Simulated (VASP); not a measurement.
Runs of VASP 6.6.1 on TlCoF3. Symmetry: Pm-3m, No. 221, cubic system. Conventional cell: a = 4.200 Å, b = 4.200 Å, c = 4.200 Å, α = 90.00°, β = 90.00°, γ = 90.00°. Tl (site symmetry m-3m) has 12 F at 2.97 Å as nearest neighbours. Co (site symmetry m-3m) is surrounded by 6 F at 2.10 Å. F (site symmetry 4/mmm) has 2 Co at 2.10 Å as nearest neighbours. The cell comes from a database or a generator and needn't be the stable form of this composition.

| task | level | potentials or basis | spin | cell | k mesh | cutoff (eV) | smearing | gap on the mesh (eV) | pressure (GPa) | moment (μB) |
| --- | --- | --- | --- | --- | --- | --- | --- | --- | --- | --- |
| relaxation of cell and atoms | PBE | VASP PAW PBE potentials, release 64 (Tl_d, Co, F) | collinear, ferromagnetic start | relaxed | 6 × 6 × 6 | 600 | fermi-dirac 0.05 eV | none | 0.0 | 3.00 |
| band structure | PBE | VASP PAW PBE potentials, release 64 (Tl_d, Co, F) | collinear, ferromagnetic start, SOC | as given | 5 × 5 × 5 | 520 | fermi-dirac 0.05 eV | - | - | 2.99 |
| band structure | LDA | VASP PAW LDA potentials, release 64 (Tl_d, Co, F) | collinear, ferromagnetic start, SOC | as given | 5 × 5 × 5 | 520 | fermi-dirac 0.05 eV | - | - | 2.99 |
| band structure | PBE | VASP PAW PBE potentials, release 64 (Tl_d, Co, F) | collinear, ferromagnetic start | as given | 6 × 6 × 6 | 520 | fermi-dirac 0.05 eV | - | (a) | 3.00 |
| single point | PBE | VASP PAW PBE potentials, release 64 (Tl_d, Co, F) | collinear, ferromagnetic start | as given | 6 × 6 × 6 | 520 | gaussian 0.011 eV | none | -1.2 | 3.00 |

**Question.** Fill in the values left out.

**Answer.** (a) -1.1.

Caveats: a cell with one magnetic atom can't hold antiferromagnetic order, which such compounds often take; semilocal functionals often make such compounds metallic where correlation or magnetic order opens a gap, which also shifts bond lengths (some runs); spin-orbit coupling is left out, which moves the levels of the heavy elements (some runs).

A k mesh can miss the band edges, and rows without SOC leave out spin-orbit coupling on Tl.

A gap of «none» marks a metal or a gap under the smearing width.

Wall times with 5 atoms in the input: PBE single point, 52 s; PBE cell relaxation, 2.7 min; PBE band structure, 2.8 min; PBE band structure with spin-orbit coupling, 6 min; LDA band structure with spin-orbit coupling, 7.7 min. They ran on one MPI rank of Intel Xeon Platinum 8375C (Ice Lake). Launch command of the longest: `mpirun -np 1 vasp_ncl > vasp.out`. Each time covers all that its run computed. The hosts were shared with other jobs, which can slow a run.
